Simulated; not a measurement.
Mg3Fe:

```
Fe Mg
1.0
     2.93339    0.00000    0.00000
     0.00000    4.66957    0.00000
     0.00000    0.00000    5.14882
Fe Mg
1 3
Direct
  0.00000 0.00000 0.15881
  0.00000 0.50000 0.85784
  0.50000 0.50000 0.32017
  0.50000 0.00000 0.66317
```

The cell comes from a database or a generator and needn't be the stable form of this composition.

Base run:

- Program: an electronic-structure code
- Functional: PBE
- Potentials or basis: built-in PAW
- Cutoff: 420 eV (not typed: the program's choice for these potentials)
- k mesh: 8 × 5 × 5
- Occupations: fermi-dirac, width 0.05 eV
- Spin: collinear spin, ferromagnetic start
- Starting moments: [3.8, 0.0, 0.0, 0.0] μB
- Fixed moment: 3.8 μB

Its results: pressure 5.9 GPa; site moments Fe +3.06; Mg +0.12, +0.06 μB; largest force 0.434 eV/Å.

The run is repeated on the same cell with these changes: fixed moment from 3.8 μB to 1.5 μB; moments at the start from [3.8, 0.0, 0.0, 0.0] to [1.5, 0.0, 0.0, 0.0]. What comes out?

Pressure 1.9 GPa; site moments Fe +2.05; Mg -0.05, -0.08, -0.10 μB; largest force 0.098 eV/Å.

Caveats: the total moment is fixed, so each spin has its own Fermi level; the thresholds are loose for stress.

Timing: of two timed runs behind this (PBE single point; inputs of 4 atoms), the shorter took 12 s of wall time and the longer 17 s, on 2 threads of Arm Neoverse V1. Launch command: `dft run input.yaml --threads 2 --pin off --max-ram 5632MiB --backend cpu --events-out ev --progress --plain --runs-dir out`. The hosts were shared, and the program was a development build.
